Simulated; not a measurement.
YTlS₂: energy along a strain

YTlS₂, R-3m, a = 4.020 Å, c = 22.465 Å (as given, not relaxed at this level: -1.3 GPa, forces to 0.04 eV/Å). The structure is a Materials Project entry; whether it is the stable form wasn't checked. The program: PBE+D3(BJ), PAW, 420 eV, Γ-centred 9×9×9 mesh on 4 atoms, Gaussian smearing 0.05 eV; no spin polarisation. Cell vectors (Å): 2.010 1.160 7.488; -2.010 1.160 7.488; 0.000 -2.321 7.488. The cell is strained by x per cent times the pattern (1 -1 0 0 0 0) in the order xx yy zz yz xz xy (engineering shears), with fractional coordinates held. y is the free energy over the start, V0 = 26.198 Å³/atom.

```
x (%) y (meV/atom)
-6.00         38.75
-4.50         21.65
-3.00          9.57
 0.00          0.00
 1.50          2.37
 3.00          9.45
 4.50             ?
 6.00         37.73
```

Problem. Fit y = c1 x + c2 x² + c3 x³ to the other rows, get the stiffness along the pattern, and predict the missing energy.

Solution. Least squares on the rows shown. y = 0.0070440 x + 1.0616 x² − 0.0025216 x³. The clamped-ion stiffness p·C·p = 2 × 10.62 eV × 160.2 / 26.198 Å³ = 130 GPa (second derivative at the start, which stands under stress). At x = 4.50 the fit asked for gives 21.30 meV/atom. The run gave 21.23 meV/atom, so the fit is 0.07 meV/atom too high, within twice the rms miss on the fitted rows (0.04 meV/atom).

Spin–orbit coupling is left out, which can shift energies with elements as heavy as these.

Run times: 8 of the runs behind this (PBE+D3(BJ) single point; inputs of 4 atoms) needed 4.6 to 11 s of wall time each (median 11 s), on one thread (processor not recorded). Launch command: `dft run input.yaml --threads 1 --pin off --max-ram 1228MiB --backend cpu --events-out ev --progress --plain --runs-dir out`. The program was a development build.
